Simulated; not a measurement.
Al$_{3}$GaN$_{4}$: a vibration from a frozen displacement

These are results of DFT PBE, scalar-relativistic, plane waves, PAW, not measurements. Cutoff 420 eV, Γ-centred 6×8×4 k-points, Gaussian smearing of 0.05 eV. No spin polarisation. Energies are free energies at this smearing, counted from the undisturbed cell; pressure is positive in compression.

The undisturbed cell (relaxed at this level; it needn't be the usual structure):

```
Al Ga N
1.0
     5.08300    0.00000   -0.00018
     0.00000    3.15106    0.00000
    -0.00358    0.00000    5.45540
Al Ga N
3 1 4
Direct
  0.50017 0.50000 0.16730
  0.00065 0.50000 0.83503
  0.00094 0.00000 0.33148
  0.49941 0.00000 0.66622
  0.11010 0.00000 0.66627
  0.12283 0.50000 0.16717
  0.62584 0.50000 0.84123
  0.62366 0.00000 0.32529
```

Atom 1 (Al) is moved by x along the Cartesian unit vector (-0.814, 0.000, -0.581); the cell and all other atoms stay fixed. The cell's volume is 87.38 Å³; the moved atoms weigh 26.982 u together and the others 179.714 u.

| x (Å) | ΔE (meV/cell) | total force on the moved atoms along the move (eV/Å) | pressure (GPa) |
| --- | --- | --- | --- |
| -0.2000 | 362.89 | 3.4598 | 1.0696 |
| -0.1500 | 208.83 | 2.6913 | 0.6082 |
| -0.1000 | 94.86 | 1.8566 | 0.2703 |
| -0.0500 | 24.22 | 0.9588 | 0.0656 |
| 0.0000 | 0.00 | -0.0001 | 0.0033 |
| 0.0500 | 25.24 | -1.0196 | 0.0931 |
| 0.1000 | 102.98 | -2.1008 | 0.3442 |
| 0.1500 | 236.40 | -3.2470 | 0.7662 |
| 0.1750 | 325.02 | -3.8456 | 1.0444 |
| 0.2000 | 428.84 | -4.4624 | 1.3690 |

Problem. What frequency belongs to this motion?

Solution. The force constant is k = −dF/dx = 19.784 eV/Å², from the parabola through x = -0.0500, 0 and 0.0500. In every cell the moved atoms swing against the rest, so the mass is μ = m₁m₂/(m₁ + m₂) = 23.459 u, and ν̃ = 521.5 cm⁻¹ × √(|k|/μ) = 479 cm⁻¹. The pattern needn't be a normal mode: ν̃² is then a weighted mean of the squared nonzero frequencies at the zone centre of this cell, taken without macroscopic field, so it lies between the lowest and the highest of them.

Problem. How far does the harmonic law reach?

Solution. At x = -0.200 Å, kx²/2 = 395.67 meV against the computed 362.89 meV (-8.3 %): the well softens in this direction at large amplitude.

Cost: 10 runs of about 3.4 core-minutes in all, on Intel Xeon Processor @ 2.70GHz (shared hosts).

The softening at negative x has a counterpart: at positive x the well is steeper than harmonic, with 428.84 meV at 0.2000 Å against 362.89 meV on the opposite side. The mean of the two nearly equals the harmonic energy, so the anharmonicity is almost entirely odd in x. The geometry explains the sign. Positive x drives Al mainly against the N atom along the polar axis, shortening one strong, partly ionic Al–N bond at about 36° to its direction, and short-range repulsion rises steeply. Negative x stretches that bond and spreads the compression over two others, which are met more obliquely.

The pressure rises for either sign of x, roughly as the square of the displacement. At fixed fractional coordinates, this means that the force constant grows as the cell is compressed, as expected for stiff, bond-stretching motion. Vibration along this coordinate therefore pushes the lattice towards expansion, but the sign of the crystal's thermal expansion doesn't follow, since low-frequency shear-like modes in tetrahedral networks can act the opposite way.
